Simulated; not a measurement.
# YAu under pressure: fit and missing row

YAu, Pm-3m, a = 3.585 Å. The structure is a COD entry; whether it is the stable form wasn't checked. The program: r2SCAN, PAW, 500 eV, Γ-centred 12×12×12 mesh on 2 atoms, Gaussian smearing 0.10 eV; no spin polarisation. Cell and atoms are relaxed at each pressure, and no other structure is tried, so the rows at high pressure may lie past a change of phase.

| V (Å³/atom) | P (GPa) |
| --- | --- |
| 16.717 | 60.05 |
| ? | 30.00 |
| 20.427 | 14.99 |
| 21.449 | 8.00 |
| 22.369 | 3.00 |
| 23.037 | 0.00 |
| 23.834 | -3.00 |

Problem. Take V0 = 23.037 Å³/atom, fit the third-order Birch–Murnaghan form to the other rows, and predict the missing volume.

Solution. With the Eulerian strain f = ½[(V0/V)^(2/3) − 1] and y = P/[3f(1 + 2f)^(5/2)], the form is the line y = B0 + 1.5 B0 (B0′ − 4) f. Rows (f, y): 0.11918, 98.4; 0.04173, 98.0; 0.02438, 97.1; 0.00991, 96.1; -0.01121, 94.4. Means f = 0.03680, y = 96.800; Σ(Δf)² = 0.009993, ΣΔfΔy = 0.2680; the slope is their ratio. y = 95.81 + 26.82 f GPa, so B0 = 95.8 GPa and B0′ = 4 + 2 × (26.82)/(3 × 95.81) = 4.19. P = 30.00 GPa is met at f = 0.07281 (y = 97.76), so V = V0 (1 + 2f)^(−3/2) = 18.787 Å³/atom. The run gave 18.820 Å³/atom, so the fit is 0.033 Å³/atom too low, 0.46 % of the span of the series, against an rms of 0.014 Å³/atom on the fitted rows. The points of y bend away from a line: a fourth-order term fitted to them gives P = 29.96 GPa at this row's volume (the line 29.63, the run 30.00). Also, this row ran on the mesh 12×12×12, its neighbour on 14×14×14, which can shift it a little.

The mesh isn't the same in all rows (12×12×12, 14×14×14). Spin–orbit coupling is left out, which can shift energies with elements as heavy as these.

Cost: 7 of the runs behind this (inputs of 2 atoms) took 33 to 44 s of wall time each (median 36 s), on one thread of Arm Neoverse V2. Among them: r2SCAN cell relaxation, 44 s. Launch command: `dft run input.yaml --threads 1 --pin off --max-ram 2560MiB --backend cpu --events-out ev --progress --plain --runs-dir out`. The hosts were shared with other jobs. The program was a development build.
